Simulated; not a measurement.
Debugging a calculation of SiO₂

The input below was meant for crystalline SiO₂, with PBE, plane waves and PAW.

```yaml
crystal:
  lattice:
    - [4.2573816869, -2.4585013378, 0.0]
    - [4.2573816869, 2.4585013378, 0.0]
    - [0.0, 0.0, 5.407]
  atoms:
    - { symbol: Si, position: [0.4670215787, 0.0248668841, 0.1398802182] }
    - { symbol: Si, position: [0.540813024, 0.4215236622, 0.4944997596] }
    - { symbol: Si, position: [0.0103678579, 0.5280862983, 0.803496073] }
    - { symbol: O, position: [0.285347527, 0.6000356362, 0.6930209393] }
    - { symbol: O, position: [0.8918713061, 0.4037544397, 0.6328418356] }
    - { symbol: O, position: [0.6089783992, 0.1407357927, 0.3953402042] }
    - { symbol: O, position: [0.1517966399, 0.2583434318, 0.0419692976] }
    - { symbol: O, position: [0.424756454, 0.6732495421, 0.2832218826] }
    - { symbol: O, position: [0.706028381, 0.8610133157, 0.9411977888] }
basis:
  ecutwfc: 420
kpoints:
  mp_grid: { grid: [6, 6, 4] }
hamiltonian:
  xc: pbe
scf:
  occupations: { method: gaussian, width: 0.02 }
output:
  forces: true
  stress: true
  eigenvalues: true
relax:
  adjacent_minimum: "off"
  f_tol: 0.005
  max_steps: 2
  cell: { stress_tol: 0.05 }
```

Command:

```bash
dft run input.yaml --threads 2 --pin off --max-ram 5120MiB --backend cpu --events-out ev --progress --plain --runs-dir out
```

Output, shortened (HF is the Harris–Foulkes energy, dr2 the density residual in eV):

```text
Pseudopotential: Si, paw, valence charge 4, recommended cutoff 420 eV (normal)
Pseudopotential: O, paw, valence charge 6, recommended cutoff 420 eV (normal)
Crystal: 9 atoms, lattice volume = 113.188 Å³
Basis set: ecut = 420 eV, 2209 PW (Γ), exchange–correlation on 72×72×80 points (8 copies of the dense FFT grid, shifted against one another)
Bands: 33, of which v1, the nominal top of the filled ones, is band 24 counted from 1 (23 counted from 0)
Symmetry: 1 space group operations
Space group: P1 (ITA 1), of the structure as read, at distance tolerance 4.8e-5 Å
k-points: 76 of 144 (time reversal used)
Initial density: superposition of atomic densities, corrected by the library's trained network
SCF iter   1: HF=-5316.022472 eV  Δρ=2.37e-3  dr2=2.96e-3
SCF iter   2: HF=-5316.026589 eV  Δρ=1.14e-3  dr2=6.01e-4
SCF iter   3: HF=-5316.027401 eV  Δρ=3.83e-4  dr2=1.14e-4
SCF iter   4: HF=-5316.027469 eV  Δρ=1.02e-4  dr2=9.53e-6
   ...
SCF 1 converged in 7 iterations: F = -5316.027485 eV  dr2 = 4.75e-8
relax step   1: F+E_penalty+E_count = -5316.02748507 eV  Δ(F+E_penalty+E_count) = +0.000e0 eV  max|allowed force component| = 1.512e1 eV/Å  Δτ_max = 0.0000 Å  P = +23.751 GPa  Ω = 113.188 Å³  (7 SCF iters, dr2 threshold 1.00e-7 eV, accepted)
Crystal: 9 atoms, lattice volume = 114.565 Å³
Basis set: ecut = 420 eV, 2243 PW (Γ), exchange–correlation on 72×72×80 points (8 copies of the dense FFT grid, shifted against one another)
Initial density: handed on by an earlier stage of this run
SCF iter  10: HF=-5319.874421 eV  Δρ=1.19e-6  dr2=1.36e-9
SCF iter  11: HF=-5319.874421 eV  Δρ=6.63e-7  dr2=3.79e-10
SCF iter  12: F=-5319.874421 eV  HF=-5319.874421 eV  Δρ=1.37e-7  dr2=1.94e-11
SCF 2 converged in 12 iterations: F = -5319.874421 eV  dr2 = 1.94e-11
relax step   2: F+E_penalty+E_count = -5319.87442061 eV  Δ(F+E_penalty+E_count) = -3.847e0 eV  max|allowed force component| = 7.916e0 eV/Å  Δτ_max = 0.1116 Å  P = +8.672 GPa  Ω = 114.565 Å³  energy of the carried Pulay correction = -5.150e-3 eV  (12 SCF iters, accepted)
Step failed. What follows is not a result of the run: it is the report of the last solve that finished, which converged after 12 SCF iterations.
Free energy (F): -5319.874421 eV
E sigma→0 (E₀):  -5319.874421 eV
Fermi energy:    5.390340 eV
--- Forces (eV/Å), atoms counted from 1 ---
  atom   1  Si    -2.75063213    -2.74407350     5.28259044
  atom   2  Si     7.91590649     3.09502640     2.57556641
  atom   3  Si     4.04093454     0.55443213     5.65123248
  atom   4  O     -1.91923335     0.80319358     1.94079758
  atom   5  O     -6.03990985     1.03676216    -5.32073927
  atom   6  O     -6.29652182    -4.70682811    -3.92190230
  atom   7  O      0.45827448     3.42170651    -1.68199673
  atom   8  O      3.12611582     1.62016124    -1.97282601
  atom   9  O      1.46506661    -3.08037808    -2.55272252
--- Stress (GPa, compression-positive) ---
        4.296042       3.207993       7.454388
        3.207988      10.312869       6.772707
        7.454383       6.772708       9.619850
  P = ⅓ Tr σ = 8.0763 GPa (80.763 kbar)
```

**Question.** What is the cause?
A. An atom left out of the cell, with fixed occupations
B. A relaxation cut at too few steps
C. Lattice vectors in bohr read as angstrom
D. A Hubbard U on a species that isn't in the cell
E. Spin-orbit coupling without non-collinear spin

**Answer.** B. Forces or stress still stood over their tolerances at the last step allowed. The cure is more steps.

Fix:

```diff
 relax:
-  max_steps: 2
+  max_steps: 100
```

Result of the mended run: a pressure of 0.01 GPa, a gap on the mesh of 5.68 eV.

Time of the mended run: 6.2 min on 2 threads of Intel(R) Xeon(R) Processor @ 2.50GHz (Skylake/Cascade Lake) (shared host), peak memory 0.55 GiB.